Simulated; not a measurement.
Ti2CN:

```
Ti N C
1.0
     1.51362    0.87389    4.95553
    -1.51362    0.87389    4.95553
     0.00000   -1.74778    4.95553
Ti N C
2 1 1
Direct
  0.25077 0.25077 0.25077
  0.74923 0.74923 0.74923
  0.50000 0.50000 0.50000
  0.00000 0.00000 0.00000
```

The cell comes from a database or a generator and needn't be the stable form of this composition.

Base run:

| Property | Result |
| --- | --- |
| Program | unnamed code |
| Functional | LDA |
| Potentials or basis | built-in PAW |
| Cutoff | 420 eV |
| Density cutoff | 1680 eV |
| k mesh | 10 × 10 × 10 |
| Occupations | fermi-dirac, width 0.05 eV |
| Spin | no spin polarisation |

Its results: band gap on the k mesh none (metal or under the smearing width); pressure -13.1 GPa; largest force 0.132 eV/Å.

Q: After a change of settings the same cell gave: band gap on the k mesh none (metal or under the smearing width); pressure -1.0 GPa; largest force 0.003 eV/Å. Which change was it?
A. functional from LDA to PBEsol; hubbard terms from none to Ti d U = 1 eV; hubbard projectors from none to ortho-atomic (the default)
B. functional from LDA to r2SCAN; cutoff from 420 eV to 500 eV; density cutoff from 1680 eV to 2000 eV
C. functional from LDA to PBEsol

A: B.

Caveats: the PAW data sets come from PBE, with cores solved anew for the run's functional, which leaves a small shift of forces and pressure.

Not every run made on this cell is shown here.

Timing: 12 timed runs behind this (inputs of 4 atoms) needed 6 s to 3.5 min of wall time each (median 11 s), on 2 threads of various AMD EPYC and Arm Neoverse processors, plus one NVIDIA H100 GPU for 2 of the runs. Among them: LDA band structure, 6 s on 2 threads; r2SCAN band structure, 11 s on 2 threads. Each time covers all that its run computed. The hosts were shared with other jobs. The program was a development build.
